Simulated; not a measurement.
## LuGeAu: all-electron results

```
Lu Ge Au
1.0
     4.37750    0.00000    0.00000
    -2.18875    3.79103    0.00000
     0.00000    0.00000    7.11380
Lu Ge Au
2 2 2
Cartesian
  0.0000 0.0000 7.0718
  0.0000 0.0000 3.5149
  0.0000 2.5274 2.0530
  2.1888 1.2637 5.6099
  0.0000 2.5274 4.9797
  2.1888 1.2637 1.4228
```

Atom numbers follow the list: Lu1, Lu2, Ge3, Ge4, Au5, Au6.

The cell is COD entry 1510166, as deposited and not checked against the literature; nothing was relaxed.

No spin–orbit coupling, which matters for the heavy atoms here.

Levels of theory: DFT, PBE, all-electron LAPW, scalar-relativistic; DFT, PBE, PAW with the program's default frozen-core files, scalar-relativistic.

For LAPW: a Γ-centred 9×9×5 k mesh, Fermi–Dirac smearing of 0.05 eV, basis error target 0.5 meV/atom, no spin polarisation. PAW takes a cutoff of 420 eV at this cell. The runs share mesh, smearing and spin set-up. Values come from LAPW unless marked.

| Quantity | Value |
| --- | --- |
| Löwdin charges (with 0.38 e of the cell spilling out of the atomic basis, so their sizes and signs hang on that basis) | Lu1 0.15, Ge3 -0.67, Au5 0.72 e |
| Pressure at this cell | 4.08 GPa |
| Bader charges (from the PAW run) | Lu1 +1.62, Ge3 -0.40, Au5 -1.22 e |
| Band gap | none: bands cross the Fermi level, a metal |
| Largest force | 0.024 eV/Å on Au5 |
| Volume per atom | 132.8 bohr³ |

Density of states at the Fermi level (0.2 eV bin): what does the calculation give?

0.26 states/eV per cell.

Stress xx, yy, zz (compression positive): what does the calculation give?

4.75, 4.75, 2.75 GPa.

Cost: of two timed runs behind this (inputs of 6 atoms), the shorter needed 73 s of wall time and the longer 6.4 min, on 2 threads (processor not recorded). The program was a development build.
